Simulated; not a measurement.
## CaF$_{2}$ (Fm-3m), a vibration from a frozen displacement

Level of theory: DFT PBEsol, scalar-relativistic, plane waves, PAW. Settings: plane waves to 420 eV, k-mesh 4×4×4 (Γ-centred), Gaussian smearing 0.05 eV. No spin polarisation. Energies are free energies at this smearing, counted from the undisturbed cell; pressure is positive in compression.

Reference structure (relaxed at this level):

```yaml
crystal:
  lattice:
    - [5.42076, 0.00000, 0.00000]
    - [0.00000, -5.42076, 0.00000]
    - [0.00000, 0.00000, -5.42076]
  atoms:
    - { symbol: Ca, position: [0.00000, 0.00000, 0.00000] }
    - { symbol: Ca, position: [0.50000, 0.50000, 0.00000] }
    - { symbol: Ca, position: [0.50000, 0.00000, 0.50000] }
    - { symbol: Ca, position: [0.00000, 0.50000, 0.50000] }
    - { symbol: F, position: [0.25000, 0.25000, 0.25000] }
    - { symbol: F, position: [0.75000, 0.75000, 0.25000] }
    - { symbol: F, position: [0.75000, 0.25000, 0.75000] }
    - { symbol: F, position: [0.25000, 0.75000, 0.75000] }
    - { symbol: F, position: [0.75000, 0.75000, 0.75000] }
    - { symbol: F, position: [0.25000, 0.25000, 0.75000] }
    - { symbol: F, position: [0.25000, 0.75000, 0.25000] }
    - { symbol: F, position: [0.75000, 0.25000, 0.25000] }
```

Atom 5 (F) is moved by x along the Cartesian unit vector (0.000, 0.000, 1.000); the cell and all other atoms stay fixed. The cell's volume is 159.29 Å³; the moved atoms weigh 18.998 u together and the others 293.301 u. Some rows repeat others by symmetry and weren't run.

```
  x (Å)  ΔE (meV/cell) total force on the moved atoms along the move (eV/Å) pressure (GPa)
-0.4500         543.49                                                2.5913          1.4647
-0.3750         369.21                                                2.0664          1.0069
-0.3000         232.17                                                1.5957          0.6359
-0.2250         128.85                                                1.1651          0.3504
-0.1500          56.72                                                0.7621          0.1477
-0.0750          14.10                                                0.3767          0.0266
 0.0000           0.00                                                0.0000         -0.0140
 0.0750          14.10                                               -0.3767          0.0266
 0.1500          56.72                                               -0.7621          0.1477
 0.2250         128.85                                               -1.1651          0.3504
 0.3000         232.17                                               -1.5957          0.6359
 0.3750         369.21                                               -2.0664          1.0069
 0.4500         543.49                                               -2.5913          1.4647
```

What frequency belongs to this motion?

The force constant is k = −dF/dx = 5.023 eV/Å², from the parabola through x = -0.0750, 0 and 0.0750. In every cell the moved atoms swing against the rest, so the mass is μ = m₁m₂/(m₁ + m₂) = 17.843 u, and ν̃ = 521.5 cm⁻¹ × √(|k|/μ) = 277 cm⁻¹. The pattern needn't be a normal mode: ν̃² is then a weighted mean of the squared nonzero frequencies at the zone centre of this cell, taken without macroscopic field, so it lies between the lowest and the highest of them.

How far does the harmonic law reach?

At x = -0.450 Å, kx²/2 = 508.55 meV against the computed 543.49 meV (+6.9 %): the well is still close to harmonic there.

The pressure changes with x². What does that say about the frequency under compression?

With E = k(V)x²/2, k ∝ V^(−2γ) and x scaling with the cell as V^(1/3), P − P0 = −∂E/∂V = (2γ − 2/3) ΔE/V. At x = 0.1500 Å, V(P − P0) = 159.29 × 0.16171 / 160.2 eV = 160.77 meV and ΔE = 56.72 meV, so γ = 1/3 + V(P − P0)/(2ΔE) = 1.75. This is the Grüneisen parameter of the motion under uniform scaling of the cell: shrinking the cell evenly by 1 % in volume raises the frequency by about 1.75 %.

Cost: 7 runs of about 0.48 core-minutes in all, on AMD EPYC 9R45 (Zen 5) (shared hosts).

The fluoride ion sits in a single well that stiffens with amplitude: the restoring force grows faster than linearly, and at 0.450 Å the energy exceeds the harmonic value by 6.9 %. In an ionic crystal like this one, the electrostatic contributions to the curvature largely cancel at a site of cubic symmetry, so the restoring force probably comes mainly from the short-range overlap repulsion between closed shells. This repulsion rises steeply as the ion nears some of its neighbours, which accounts for the hardening. It also explains the positive Grüneisen parameter of 1.75, since compression brings the shells closer together and raises the curvature. Through this parameter the motion favours thermal expansion, though the expansion of the crystal depends on all its modes.

The exact equality of the two sides of the well follows from symmetry along a cube axis and doesn't mean that cubic anharmonicity is absent. The tetrahedral site allows a third-order term that vanishes in this direction but would make a displacement along a body diagonal, towards or away from a calcium ion, asymmetric.
